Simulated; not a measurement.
## Rb2PdC2 (P-3m1) at 3 levels of theory

One geometry, relaxed with PBE; plane waves with PAW potentials, scalar-relativistic. No spin polarisation. Gaps are the least over mesh and band path; pressure is positive in compression, and isn't given for hybrids.

```
Rb Pd C
1.0
     5.46386    0.00000    0.00000
    -2.73193    4.73184    0.00000
     0.00000    0.00000    5.28973
Rb Pd C
2 1 2
Cartesian
  0.0000 3.1546 3.8133
  2.7319 1.5773 1.4764
  0.0000 0.0000 0.0000
  0.0000 0.0000 3.2805
  0.0000 0.0000 2.0092
```

| level | cutoff (eV) | k mesh | gap (eV) | pressure (GPa) |
| --- | --- | --- | --- | --- |
| PBE | 420 | 6×6×6 | 1.53 | 0.0 |
| r2SCAN | 500 | 6×6×6 | 1.69 | -1.0 |
| HSE06 | 420 | 6×6×4 | 2.38 | - |

The cell was found by a structure search, and a cell as deposited in COD relaxes into it.

Cost: 7 of the runs behind this (inputs of 5 atoms) took 5.9 s to 12 min of wall time each (median 9 s), on one thread of AMD EPYC 9R45 (Zen 5). The hosts were shared with other jobs. The program was a development build.
